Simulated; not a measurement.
**CsAu: equation of state with PBE**

CsAu:

```
Au Cs
1.0
     4.25800    0.00000    0.00000
     0.00000    4.25800    0.00000
     0.00000    0.00000    4.25800
Au Cs
1 1
Cartesian
  0.0000 0.0000 0.0000
  2.1290 2.1290 2.1290
```

```
Program             : unnamed code
Task                : equation of state
Functional          : PBE
Potentials or basis : all-electron LAPW, scalar-relativistic
Basis error allowed : 0.0005 eV/atom
k mesh              : 6 × 6 × 6
Occupations         : fermi-dirac, width 0.05 eV
Spin                : no spin polarisation
```

| Item | Value |
| --- | --- |
| Equilibrium volume | 41.82 Å³/atom (rough: see the caveat) |
| Bulk modulus | 10.2 GPa (rough) |

Energy against volume, from the lowest point:
```csv
volume (Å³/atom),energy (meV/atom)
36.284,30.20
37.056,21.26
37.828,14.12
38.600,8.58
39.372,4.48
40.144,1.67
40.916,0.00
```

All runs of the series together: 64 s on 1 thread of Intel(R) Xeon(R) Platinum 8375C CPU @ 2.90GHz (Ice Lake) (shared host).

Caveat: the minimum lies near or beyond the end of the volumes run. Spin-orbit coupling is left out, which matters for the levels of Au, Cs.
